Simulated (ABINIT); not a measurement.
Set up this calculation in ABINIT 10.8.3 (patched build), as the native input.

```yaml
Task: single point
Functional: PBE
Potentials_or_basis: JTH PAW PBE v2.0
Cutoff: 599 eV
k_mesh: 8 × 8 × 8
Occupations: fermi-dirac, width 0.05 eV
Spin: no spin polarisation
Fine-grid_cutoff: 1197.3 eV
Exchange_and_correlation_inside_the_PAW_spheres: full angular mesh (pawxcdev 0, this build's default; the released program takes 1)
```

The structure of BiSe lies in POSCAR:

```
BiSe
1.0
    0.0000000000      2.9950000000      2.9950000000
    2.9950000000      0.0000000000      2.9950000000
    2.9950000000      2.9950000000      0.0000000000
Bi Se
1 1
Direct
    0.0000000000      0.0000000000      0.0000000000  Bi
    0.5000000000      0.5000000000      0.5000000000  Se
```

Measurements of this composition are mostly on another form, of space group No. 164.

One way to write it, as run:

run.abi

```
pp_dirpath "./"
pseudos "Bi.GGA_PBE-JTH.xml, Se.GGA_PBE-JTH.xml"

structure "poscar:POSCAR"
natom 2

ecut 22.0
pawecutdg 44.0

kptopt 1
ngkpt 8 8 8
nshiftk 1
shiftk 0.0 0.0 0.0

ixc 11

nband 15
occopt 3
tsmear 0.00183747

nstep 100
tolvrs 1.0e-9

iomode 3
prtwf 0
prtden 0
prteig 0
prtebands 0
```

Potentials or basis: JTH PAW PBE v2.0.

Launch:

```sh
$ abinit run.abi > log 2>&1
```

Results of the run:

```json
{"Pressure": "5.8 GPa", "Band gap on the k mesh": "none (metal or under the smearing width)", "Valence electrons inside the program's atomic spheres": "Bi 12.11; Se 3.90"}
```

Caveat: spin-orbit coupling is left out, which moves the levels of the heavy elements.

Wall time 54 s on 1 thread of Arm Neoverse N1 (shared host), peak memory 0.14 GiB.
